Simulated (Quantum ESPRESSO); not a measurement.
**GdSe in Quantum ESPRESSO: convergence with smearing width**

The system is GdSe.

```
Gd Se
1.0
     0.00000    2.88550    2.88550
     2.88550    0.00000    2.88550
     2.88550    2.88550    0.00000
Gd Se
1 1
Direct
  0.00000 0.00000 0.00000
  0.50000 0.50000 0.50000
```

```yaml
Program: Quantum ESPRESSO 7.5
Task: single point
Functional: PBEsol
Potentials_or_basis: SSSP 1.3 efficiency PBE
Cutoff: 748 eV
Density_cutoff: 5987 eV
k_mesh: 8 × 8 × 8
Occupations: fermi-dirac, width 0.5 eV
Spin: collinear spin, ferromagnetic start
Starting_moments: "[7.0, 0.0] μB"
```

These are the settings of the first run; the series varies smearing width, with any setting tied to it.

Hardware: 1 thread of Arm Neoverse N1 (shared host).

```tsv
smearing width	energy less the tightest run, at zero smearing (meV/atom)	pressure (GPa)	absolute moment (μB)	SCF cycles	CPU time (s)	peak memory (GiB)
0.5 eV	-39.84	2.56	6.78	14	250	0.57
0.3 eV	-10.71	1.23	6.85	13	230	0.57
0.2 eV	1.02	0.44	6.87	15	260	0.57
0.136 eV	3.21	-0.10	6.88	17	280	0.57
0.1 eV	2.18	-0.33	6.88	19	310	0.57
0.05 eV	0.16	-0.56	6.88	19	310	0.57
0.025 eV	-0.06	-0.68	6.87	22	360	0.57
0.01 eV	0.00	-0.65	6.87	21	330	0.57
```

Against the tightest run, the energy stays within 1 meV/atom from 0.05 eV on; the pressure stays within 0.1 GPa from 0.05 eV on; the absolute moment stays within 0.02 μB from 0.2 eV on. Narrower smearing needs a denser k mesh, so at a fixed mesh the narrowest width isn't the most accurate. The tightest run that finished is the yardstick and may itself not be fully converged.

Caveat, for the tightest run too: the potentials were made for another functional, which shifts forces and pressure; a cell with one magnetic atom can't hold antiferromagnetic order, which such compounds often take. The state reached can hang on the start; a lower one may exist.
